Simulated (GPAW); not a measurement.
ZrB2:

```
CELL_PARAMETERS angstrom
3.17000 0.00000 0.00000
-1.58500 2.74530 0.00000
0.00000 0.00000 3.53300
ATOMIC_POSITIONS crystal
Zr 0.00000 0.00000 0.00000
B 0.66667 0.33333 0.50000
B 0.33333 0.66667 0.50000
```

* Program: GPAW 26.7.0
* Task: relaxation of cell and atoms
* Functional: PBE
* Dispersion: D4
* Potentials or basis: GPAW PAW data sets (gpaw-data 1.2.1)
* Cutoff: 800 eV
* Basis: pw
* k mesh: 7 × 7 × 5
* Occupations: fermi-dirac, width 0.05 eV
* Spin: no spin polarisation

At the start: pressure -5.7 GPa; volume 10.25 Å³/atom.

Problem. Where does the relaxation end?

Solution. Over 5 steps the energy falls by 4.5 meV/atom and the volume is 10.01 Å³/atom (-2.3 %); space group P6/mmm (No. 191, to 0.05 Å).

The path:
| step | energy change (eV) | largest force (eV/Å) | pressure (GPa) | volume (Å³) |
| --- | --- | --- | --- | --- |
| 1 | 0.0000 | 0.0000 | -5.66 | 30.75 |
| 2 | -0.0050 | 0.0000 | -4.48 | 30.59 |
| 3 | -0.0130 | 0.0000 | 0.24 | 29.99 |
| 4 | -0.0131 | 0.0000 | 0.13 | 30.00 |
| 5 | -0.0136 | 0.0000 | -0.15 | 30.03 |

Final structure:
```cif
data_structure
_symmetry_space_group_name_H-M 'P 1'
_symmetry_Int_Tables_number 1
_cell_length_a 3.1529
_cell_length_b 3.1529
_cell_length_c 3.4878
_cell_angle_alpha 90.000
_cell_angle_beta 90.000
_cell_angle_gamma 120.000
_cell_volume 30.03
loop_
_atom_site_label
_atom_site_type_symbol
_atom_site_fract_x
_atom_site_fract_y
_atom_site_fract_z
_atom_site_occupancy
Zr1 Zr 0.00000 0.00000 0.00000 1
B1 B 0.66667 0.33333 0.50000 1
B2 B 0.33333 0.66667 0.50000 1
```

Caveat: the real-space grid changes only in steps as the cell moves; pairwise dispersion overbinds metals, which lowers pressure and volume.

Time and hardware: the PBE+D4 cell relaxation behind this (3 atoms in its input) needed 2.2 min of wall time on one thread of Intel Xeon Platinum 8259CL (Skylake/Cascade Lake). The host was shared, so the time is rough.
